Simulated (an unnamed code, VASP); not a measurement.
**CsCaF3 in two plane-wave programs**

Wanted: the spread between two codes on one cell, functional and k mesh. The cell is taken from a series of runs on this material, whose earlier steps may have relaxed, scaled, displaced or heated it; both programs get it as it stands.

Calculated with the unnamed code; plane waves, with VASP 6.6.1 beside it; r2SCAN with rVV10.

## (1) Starting point

It takes space group Pm-3m (No. 221, cubic). The conventional cell has a = 4.521 Å, b = 4.521 Å, c = 4.521 Å, α = 90.00°, β = 90.00°, γ = 90.00°. Nearest to Cs lie 12 F at 3.20 Å. Ca has 6 F at 2.26 Å nearest. Nearest to F lie 2 Ca at 2.26 Å and 4 Cs at 3.20 Å. Farther neighbours and most contacts between anions are not listed.

As a file:

```cif
data_structure
_symmetry_space_group_name_H-M 'P 1'
_symmetry_Int_Tables_number 1
_cell_length_a 4.5205
_cell_length_b 4.5205
_cell_length_c 4.5205
_cell_angle_alpha 90.000
_cell_angle_beta 90.000
_cell_angle_gamma 90.000
_cell_volume 92.38
loop_
_atom_site_label
_atom_site_type_symbol
_atom_site_fract_x
_atom_site_fract_y
_atom_site_fract_z
_atom_site_occupancy
Cs1 Cs 0.00000 0.00000 0.00000 1
Ca2 Ca 0.50000 0.50000 0.50000 1
F3 F 0.00000 0.50000 0.50000 1
F4 F 0.50000 0.00000 0.50000 1
F5 F 0.50000 0.50000 0.00000 1
```

## (2) VASP: relaxation of cell and atoms, r2SCAN with rVV10

The relaxed volume is the usual yardstick between codes: in a stiff, nearly cubic crystal its relative difference is about their pressure difference at one cell divided by the bulk modulus.

Lines of VASP's logs that name or quote its potential files are left out.

Contents of INCAR:

```
SYSTEM = CsCaF3
ALGO = Normal
BPARAM = 11.95
CPARAM = 0.0093
EDIFF = 1E-6
EDIFFG = -0.005
ENCUT = 600
IBRION = 2
ISIF = 3
ISMEAR = 0
IVDW_NL = 2
LASPH = .TRUE.
LCHARG = .FALSE.
LMIXTAU = .TRUE.
LREAL = .FALSE.
LUSE_VDW = .TRUE.
LWAVE = .FALSE.
METAGGA = R2SCAN
NELM = 80
NSW = 80
PREC = Accurate
SIGMA = 0.02
```

Contents of POSCAR:

```
CsCaF3
1.0
    4.5205310300      0.0000000000      0.0000000000
    0.0000000000      4.5205310300      0.0000000000
    0.0000000000      0.0000000000      4.5205310300
Cs Ca F
1 1 3
Direct
    0.0000000000      0.0000000000      0.0000000000
    0.5000000000      0.5000000000      0.5000000000
    0.0000000000      0.5000000000      0.5000000000
    0.5000000000      0.0000000000      0.5000000000
    0.5000000000      0.5000000000      0.0000000000
```

Contents of KPOINTS:

```
k-points
0
G
  4 4 4
  0 0 0
```

The projector-augmented-wave data sets are Cs_sv, Ca_sv and F (PBE family, release 64).

Run with:

```bash
> mpirun -np 1 vasp_std > vasp.out
```

Numbers of over 12 decimals in the logs are rounded to 6 here.

What it wrote:

```text
[banner, memory and clock lines left out]
POSCAR found type information on POSCAR CsCaF
 POSCAR found :  3 types and       5 ions
|                                                                             |
|                                                                             |
|     You have switched on vdW-DFT.                                           |
|     This routine was written and supplied by Jiri Klimes. We recommend      |
|     that you carefully read and cite the following publications:            |
|       J. Klimes, D.R. Bowler, A. Michelides                                 |
|          J. Phys.: Cond Matt. 22 022201 (2010)                              |
|       J. Klimes, D.R. Bowler, A. Michelides                                 |
|          Phys. Rev. B. 83, 195131 (2011)                                    |
|     and references therein.                                                 |
|                                                                             |

|                                                                             |
|                                                                             |
|     You enforced a specific xc type in the INCAR file but a different       |
|     [... a line on the potential file left out ...]
|     I HOPE YOU KNOW WHAT YOU ARE DOING!                                     |
|                                                                             |

 LDA part: xc-table for (None), standard interpolation
 POSCAR, INCAR and KPOINTS ok, starting setup
 FFT: planning ... GRIDC
 FFT: planning ... GRID_SOFT
 FFT: planning ... GRID
 WAVECAR not read
 entering main loop
N       E                     dE             d eps       ncg     rms          rms(c)
DAV:   1     0.367084960108E+03    0.36708E+03   -0.24051E+04   480   0.182E+03
DAV:   2    -0.447387258831E+02   -0.41182E+03   -0.40552E+03   616   0.433E+02
DAV:   3    -0.708261854309E+02   -0.26087E+02   -0.26039E+02   584   0.117E+02
DAV:   4    -0.725232727165E+02   -0.16971E+01   -0.16958E+01   904   0.167E+01
DAV:   5    -0.725316441949E+02   -0.83715E-02   -0.83714E-02   600   0.123E+00    0.877E+00
DAV:   6    -0.619163670937E+02    0.10615E+02   -0.65328E+00   600   0.222E+01    0.315E+00
DAV:   7    -0.576910590483E+02    0.42253E+01   -0.23093E+00   608   0.140E+01    0.218E+00
DAV:   8    -0.643565655855E+02   -0.66655E+01   -0.15124E+00   576   0.127E+01    0.832E-01
DAV:   9    -0.576951596505E+02    0.66614E+01   -0.10292E+00   600   0.822E+00    0.943E-01
DAV:  10    -0.586344793480E+02   -0.93932E+00   -0.10075E+00   512   0.776E+00    0.582E-01
DAV:  11    -0.586101202575E+02    0.24359E-01   -0.23208E-02   600   0.149E+00    0.486E-01
DAV:  12    -0.585981755851E+02    0.11945E-01   -0.93107E-03   600   0.702E-01    0.208E-01
DAV:  13    -0.586430739801E+02   -0.44898E-01   -0.25248E-02   528   0.177E+00    0.117E-01
DAV:  14    -0.586430755321E+02   -0.15519E-05   -0.69734E-04   776   0.176E-01    0.109E-01
[...]
DAV:  20    -0.586458982511E+02   -0.13601E-03   -0.25081E-05   520   0.427E-02    0.243E-01
DAV:  21    -0.586456622339E+02    0.23602E-03   -0.64572E-05   512   0.768E-02    0.211E-01
DAV:  22    -0.586452490550E+02    0.41318E-03   -0.43275E-04   496   0.157E-01    0.142E-01
DAV:  23    -0.586452316373E+02    0.17418E-04   -0.11773E-04   528   0.918E-02    0.988E-02
DAV:  24    -0.586451390119E+02    0.92625E-04   -0.20159E-04   552   0.108E-01    0.412E-02
DAV:  25    -0.586451165847E+02    0.22427E-04   -0.68322E-05   632   0.672E-02    0.108E-02
DAV:  26    -0.586451122187E+02    0.43660E-05   -0.87865E-06   544   0.254E-02    0.594E-03
DAV:  27    -0.586451117563E+02    0.46244E-06   -0.35369E-06   520   0.168E-02
   1 F= -.58645112E+02 E0= -.58645112E+02  d E =-.586451E+02
       N       E                     dE             d eps       ncg     rms          rms(c)
DAV:   1    -0.587143069535E+02   -0.69195E-01   -0.15352E+00   480   0.104E+01    0.192E+00
DAV:   2    -0.586543863562E+02    0.59921E-01   -0.26920E-01   512   0.369E+00    0.455E-01
DAV:   3    -0.586479100515E+02    0.64763E-02   -0.10648E-02   528   0.102E+00    0.214E-01
DAV:   4    -0.586416003732E+02    0.63097E-02   -0.97964E-03   688   0.108E+00    0.646E-02
DAV:   5    -0.586462651662E+02   -0.46648E-02   -0.10157E-03   632   0.253E-01    0.710E-02
DAV:   6    -0.586347105502E+02    0.11555E-01   -0.15460E-03   480   0.412E-01    0.440E-02
DAV:   7    -0.586413539126E+02   -0.66434E-02   -0.51862E-04   512   0.286E-01    0.607E-02
DAV:   8    -0.586486210227E+02   -0.72671E-02   -0.26128E-03   480   0.572E-01    0.705E-02
DAV:   9    -0.586486535332E+02   -0.32510E-04   -0.37508E-05   664   0.516E-02    0.612E-02
DAV:  10    -0.586486383923E+02    0.15141E-04   -0.54160E-06   576   0.169E-02    0.540E-02
DAV:  11    -0.586486448512E+02   -0.64589E-05   -0.30755E-05   496   0.579E-02    0.245E-02
DAV:  12    -0.586486343099E+02    0.10541E-04   -0.20062E-05   568   0.374E-02    0.736E-03
DAV:  13    -0.586486377895E+02   -0.34795E-05   -0.10452E-06   392   0.886E-03    0.848E-03
DAV:  14    -0.586486477045E+02   -0.99150E-05   -0.14401E-06   320   0.158E-02    0.639E-03
DAV:  15    -0.586486506404E+02   -0.29359E-05   -0.24241E-06   384   0.191E-02    0.982E-04
DAV:  16    -0.586486501313E+02    0.50910E-06   -0.26215E-07   240   0.497E-03
   2 F= -.58648650E+02 E0= -.58648650E+02  d E =-.353838E-02
       N       E                     dE             d eps       ncg     rms          rms(c)
DAV:   1    -0.586489899137E+02   -0.33927E-03   -0.77487E-03   480   0.742E-01    0.136E-01
DAV:   2    -0.586486899119E+02    0.30000E-03   -0.13660E-03   512   0.262E-01    0.321E-02
DAV:   3    -0.586486580126E+02    0.31899E-04   -0.54282E-05   528   0.725E-02    0.151E-02
DAV:   4    -0.586486275848E+02    0.30428E-04   -0.51710E-05   688   0.792E-02    0.457E-03
DAV:   5    -0.586486456942E+02   -0.18109E-04   -0.48447E-06   552   0.167E-02    0.506E-03
DAV:   6    -0.586486175394E+02    0.28155E-04   -0.45266E-06   472   0.195E-02    0.327E-03
DAV:   7    -0.586486096604E+02    0.78790E-05   -0.12900E-06   408   0.123E-02    0.452E-03
DAV:   8    -0.586486668184E+02   -0.57158E-04   -0.24824E-05   480   0.546E-02    0.631E-03
DAV:   9    -0.586486668594E+02   -0.40963E-07   -0.29371E-07   400   0.509E-03
   3 F= -.58648667E+02 E0= -.58648667E+02  d E =-.355510E-02
[... lines that VASP prints between these steps are left out, but for these:]
 reached required accuracy - stopping structural energy minimisation
```

Hardware: 1 MPI rank of an x86-64 processor (model not recorded), shared host.

OUTCAR, selected parts (step 2):

```text
 ion  position               nearest neighbor table
   1  0.000  0.000  0.000-
   2  0.500  0.500  0.500-   3 2.26   4 2.26   5 2.26   5 2.26   4 2.26   3 2.26
   3  0.000  0.500  0.500-   2 2.26   2 2.26
   4  0.500  0.000  0.500-   2 2.26   2 2.26
   5  0.500  0.500  0.000-   2 2.26   2 2.26

----------------------------------------------------------------------------------------

  volume of cell :      92.3780

  direct lattice vectors                    reciprocal lattice vectors
     4.520531030  0.000000000  0.000000000     0.221212949  0.000000000  0.000000000
     0.000000000  4.520531030  0.000000000     0.000000000  0.221212949  0.000000000
     0.000000000  0.000000000  4.520531030     0.000000000  0.000000000  0.221212949

 Following reciprocal coordinates:
            Coordinates               Weight
  0.000000  0.000000  0.000000      1.000000
  0.250000  0.000000  0.000000      6.000000
  0.500000  0.000000  0.000000      3.000000
  0.250000  0.250000  0.000000     12.000000
  0.500000  0.250000  0.000000     12.000000
  0.500000  0.500000  0.000000      3.000000
  0.250000  0.250000  0.250000      8.000000
  0.500000  0.250000  0.250000     12.000000
  0.500000  0.500000  0.250000      6.000000
  0.500000  0.500000  0.500000      1.000000
   k-points           NKPTS =     10   k-points in BZ     NKDIM =     10   number of bands    NBANDS=     24
   number of dos      NEDOS =    301   number of ions     NIONS =      5
   total plane-waves  NPLWV =  46656
   dimension x,y,z NGX =    36 NGY =   36 NGZ =   36
   dimension x,y,z NGXF=    72 NGYF=   72 NGZF=   72
   ions per type =               1   1   3
   NGX,Y,Z   is equivalent  to a cutoff of  13.24, 13.24, 13.24 a.u.
[...]
14      -2.8582      2.00000
     15      -2.6659      2.00000
     16      -2.6222      2.00000
     17      -2.6222      2.00000
     18      -2.5810      2.00000
     19      -2.2999      2.00000
     20      -2.2999      2.00000
     21       6.6005      0.00000
     22       7.0235      0.00000
     23       7.3808      0.00000
     24       7.5394      0.00000

 k-point     3 :       0.5000    0.0000    0.0000
  band No.  band energies     occupation
      1     -38.9484      2.00000
      2     -22.8127      2.00000
      3     -22.4630      2.00000
      4     -22.3816      2.00000
      5     -19.8203      2.00000
      6     -19.2152      2.00000
      7     -19.2152      2.00000
      8     -18.5919      2.00000
      9      -6.4921      2.00000
     10      -6.2914      2.00000
     11      -6.2914      2.00000
     12      -3.5565      2.00000
     13      -2.9951      2.00000
     14      -2.9951      2.00000
     15      -2.8669      2.00000
     16      -2.7419      2.00000
     17      -2.5740      2.00000
     18      -2.5740      2.00000
     19      -2.4262      2.00000
     20      -2.4262      2.00000
     21       7.3511      0.00000
     22       7.5626      0.00000
     23       7.6759      0.00000
     24       8.3176      0.00000

 k-point     4 :       0.2500    0.2500    0.0000
  band No.  band energies     occupation
      1     -38.9485      2.00000
      2     -22.6667      2.00000
      3     -22.6044      2.00000
      4     -22.4168      2.00000
      5     -19.8118      2.00000
      6     -19.2153      2.00000
      7     -18.8953      2.00000
      8     -18.8904      2.00000
      9      -6.5494      2.00000
     10      -6.4013      2.00000
     11      -6.2889      2.00000
     12      -3.3032      2.00000
     13      -3.0701      2.00000
     14      -2.9974      2.00000
     15      -2.8505      2.00000
     16      -2.7495      2.00000
     17      -2.6803      2.00000
     18      -2.5022      2.00000
     19      -2.4017      2.00000
     20      -2.2551      2.00000
     21       7.1793      0.00000
     22       7.4654      0.00000
     23       7.5210      0.00000
     24       7.9713      0.00000

 k-point     5 :       0.5000    0.2500    0.0000
  band No.  band energies     occupation
      1     -38.9460      2.00000
      2     -22.8030      2.00000
      3     -22.6250      2.00000
      4     -22.4165      2.00000
      5     -19.8233      2.00000
      6     -19.2130      2.00000
      7     -18.8911      2.00000
      8     -18.5905      2.00000
      9      -6.5867      2.00000
     10      -6.4939      2.00000
     11      -6.2094      2.00000
     12      -3.6162      2.00000
     13      -3.2708      2.00000
     14      -3.1622      2.00000
     15      -2.9604      2.00000
     16      -2.7357      2.00000
     17      -2.5603      2.00000
     18      -2.5286      2.00000
     19      -2.4997      2.00000
     20      -2.2933      2.00000
     21       7.7021      0.00000
     22       7.7197      0.00000
     23       7.9692      0.00000
     24       7.9986      0.00000

------------------------ aborting loop because EDIFF is reached ----------------------------------------

  FORCE on cell =-STRESS in cart. coord.  units (eV):
  Direction    XX          YY          ZZ          XY          YZ          ZX
  --------------------------------------------------------------------------------------
  augment    72.55620    72.55620    72.55620    -0.00000     0.00000     0.00000
  -------------------------------------------------------------------------------------
  Total        0.0089583      0.0089583      0.0089583      0.0000000      0.0000000     -0.0000000
  in kB        0.1576897      0.1576897      0.1576897      0.0000000      0.0000000     -0.0000000
  external PRESSURE =       0.1576897 kB  Pullay stress =       0.0000000 kB

 VOLUME and BASIS-vectors are now :
 -----------------------------------------------------------------------------
  energy-cutoff  :      600.00
  volume of cell :       91.02
      direct lattice vectors                 reciprocal lattice vectors
     4.498248666  0.000000000 -0.000000000     0.222308742 -0.000000000 -0.000000000
     0.000000000  4.498248666  0.000000000    -0.000000000  0.222308742  0.000000000
     0.000000000  0.000000000  4.498248666     0.000000000 -0.000000000  0.222308742

 POSITION                                       TOTAL-FORCE (eV/Angst)
 -----------------------------------------------------------------------------------
      0.00000      0.00000      0.00000        -0.000000      0.000000      0.000000
      2.24912      2.24912      2.24912        -0.000000      0.000000      0.000000
      0.00000      2.24912      2.24912         0.000000      0.000000      0.000000
      2.24912      0.00000      2.24912        -0.000000      0.000000      0.000000
      2.24912      2.24912     -0.00000        -0.000000      0.000000      0.000000
 -----------------------------------------------------------------------------------
    total drift:                                0.000000      0.000000      0.000000

  FREE ENERGIE OF THE ION-ELECTRON SYSTEM (eV)
  ---------------------------------------------------
  free  energy   TOTEN  =       -58.6486668594 eV

  energy  without entropy=      -58.6486668594  energy(sigma->0) =      -58.64866686

 reached required accuracy - stopping structural energy minimisation

[... 5 further parts left out ...]
```

(Part 1 of 2 ends here.)

[Lines on the potential files, build, host, timing and source positions are cut from VASP's logs without a mark.]

[Logs are printed without paths, hosts, clocks, repeated set-up lines and the standing remarks that a program may print on its own settings, such as how far it seeks lower states.]

[Hosts, paths, dates, database ids (printed as entryN), source tags and the programs' standing remarks are cut or masked in the printed files.]

[VASP runs that did not converge can be left out without a line of their own.]
